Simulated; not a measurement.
Relax this structure to zero stress and force, keeping its symmetry:

Space group C2/m (No. 12). a = 18.648 Å, b = 5.220 Å, c = 7.935 Å, α = 90.00°, β = 115.18°, γ = 90.00°
```tsv
atom	site	symmetry	x	y	z
Ti	4i	m	0.3579	0.5000	0.9707
Ti	4i	m	0.1416	0.5000	0.2538
Ti	4i	m	0.0628	0.5000	0.8047
Ti	4i	m	0.4372	0.5000	0.6791
Ti	8j	1	0.1915	0.7499	0.6916
Ge	4i	m	0.2109	0.5000	0.0100
Ge	4i	m	0.2890	0.5000	0.5880
Ge	4i	m	0.4321	0.5000	0.3345
Ge	4i	m	0.0681	0.5000	0.4705
Ge	4g	2	0.0000	0.2497	0.0000
```

Theory: DFT PBE, scalar-relativistic, plane waves, PAW.

Settings: cutoff 420 eV, Γ-centred mesh 8×8×6 on the computed 22-atom cell, Gaussian smearing of 0.10 eV; no spin polarisation.

Q: What does it relax to?

A: The volume increases by 0.21 Å³/atom to 16.10 Å³/atom, and the energy falls by 1.3 meV/atom. Final structure:
```
Ti Ge
1.0
     9.37464   -2.61912    0.00530
     9.37464    2.61912    0.00530
    -3.38983    0.00000    7.21060
Ti Ge
12 10
Direct
  0.85830 0.85830 0.97089
  0.14170 0.14170 0.02911
  0.64163 0.64163 0.25422
  0.35837 0.35837 0.74578
  0.56307 0.56307 0.80515
  0.43693 0.43693 0.19485
  0.93691 0.93691 0.67899
  0.06309 0.06309 0.32101
  0.44145 0.94141 0.69145
  0.05859 0.55855 0.30855
  0.55855 0.05859 0.30855
  0.94141 0.44145 0.69145
  0.71104 0.71104 0.01033
  0.28896 0.28896 0.98967
  0.78894 0.78894 0.58819
  0.21106 0.21106 0.41181
  0.93207 0.93207 0.33422
  0.06793 0.06793 0.66578
  0.56794 0.56794 0.47012
  0.43206 0.43206 0.52988
  0.75004 0.24996 0.00000
  0.24996 0.75004 0.00000
```

Cost: 1 run of about 100 core-minutes, on Arm Neoverse N1 (shared hosts).